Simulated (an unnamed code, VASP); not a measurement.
One calculation of TiH, two programs

The input POSCAR:

```
TiH
1.0
    2.9474928546      0.0000000000      0.0000000000
    0.0000000000      2.9474928546      0.0000000000
    0.0000000000      0.0000000000      4.5681404800
Ti H
2 2
Direct
    0.0000000000      0.5000000000      0.0000000000
    0.5000000000      0.0000000000      0.5000000000
    0.0000000000      0.0000000000      0.7500000000
    0.0000000000      0.0000000000      0.2500000000
```

INCAR.step1

```
ALGO = Normal
EDIFF = 1E-5
ENCUT = 520
GGA = PE
ISIF = 2
ISMEAR = -1
LASPH = T
LCHARG = F
LREAL = F
LWAVE = T
NBANDS = 21
NELM = 60
PREC = Accurate
SIGMA = 0.05
```

Contents of INCAR.step2:

```
AEXX = 0.15
ALGO = Normal
EDIFF = 1E-6
ENCUT = 520
GGA = PE
HFSCREEN = 0.2
ISIF = 2
ISMEAR = -1
ISTART = 1
LASPH = T
LCHARG = F
LHFCALC = T
LREAL = F
LWAVE = F
NBANDS = 21
NELM = 60
PREC = Accurate
PRECFOCK = Fast
SIGMA = 0.05
```

Contents of KPOINTS:

```
k-points
0
Gamma
  5 5 3
```

Contents of input.yaml:

```yaml
crystal:
  lattice:
    - [2.9474928546, 0.0, 0.0]
    - [0.0, 2.9474928546, 0.0]
    - [0.0, 0.0, 4.56814048]
  atoms:
    - { symbol: Ti, position: [0.0, 0.5, 0.0] }
    - { symbol: Ti, position: [0.5, 0.0, 0.5] }
    - { symbol: H, position: [0.0, 0.0, 0.75] }
    - { symbol: H, position: [0.0, 0.0, 0.25] }
hamiltonian:
  xc: { exchange: pbe, correlation: pbe, exx: { coeff: 0.15, omega: 0.2 } }
  pseudopotentials: { kind: paw }
kpoints:
  mp_grid: { grid: [5, 5, 3] }
scf:
  occupations: { method: fermi_dirac, width: 0.05 }
output:
  forces: true
  stress: true
  eigenvalues: true
  write_density: true
  write_potential: true
  elf: true
  volumetric_format: npy
```

The cell comes from a database or a generator and needn't be the stable form of this composition.

Alike in both runs: task single point; functional HSE(alpha, omega); k mesh 5 × 5 × 3; occupations fermi-dirac, width 0.05 eV; no spin polarisation.

```csv
,VASP,unnamed code
version,VASP 6.6.1,unnamed code
potentials or method,"VASP PAW PBE potentials, release 64 (Ti_sv, H)",unnamed-code PAW
plane-wave cutoff (eV),520,420
valence electrons in the cell,26,26
```

|  | VASP | unnamed code | unnamed code less VASP |
| --- | --- | --- | --- |
| gap on the k mesh at the Fermi level (eV) | 0.09 | 0.09 | -0.001 |
| least direct gap on the mesh (eV) | 0.27 | 0.27 | +0.002 |
| pressure (GPa) | -1.4 | -1.2 | +0.15 |
| largest component of the traceless stress (GPa) | 0.25 | 0.25 | -0.003 |

The functional is the same, so the differences come from potentials, cutoffs and numerics.

Caveats: the k mesh is coarse (spacing up to 0.46 Å⁻¹), so the values aren't converged, least of all with exact exchange; the PAW data sets were made with another functional, which shifts forces and pressure a little (VASP); an odd mesh through Γ misses points on the zone boundary, where band edges often lie (VASP); the PAW data sets come from PBE, with cores solved anew for the run's functional, which leaves a small shift of forces and pressure (unnamed code); the thresholds are loose for stress (unnamed code).

Run times:

|  | VASP | unnamed code |
| --- | --- | --- |
| wall time | not given | 8.2 s |
| run on | 1 core | 2 threads |
| processor | Intel Xeon Platinum 8488C (Sapphire Rapids) | AMD EPYC 7R13 (Zen 3) |
| GPUs | none | 1 NVIDIA H100 GPU |
| launch command | `mpirun -np 1 vasp_std > vasp.out` | not recorded |

Each time is that of a single run on a shared host, so it is rough. A time includes anything else that the run computed. The unnamed code was a development build.
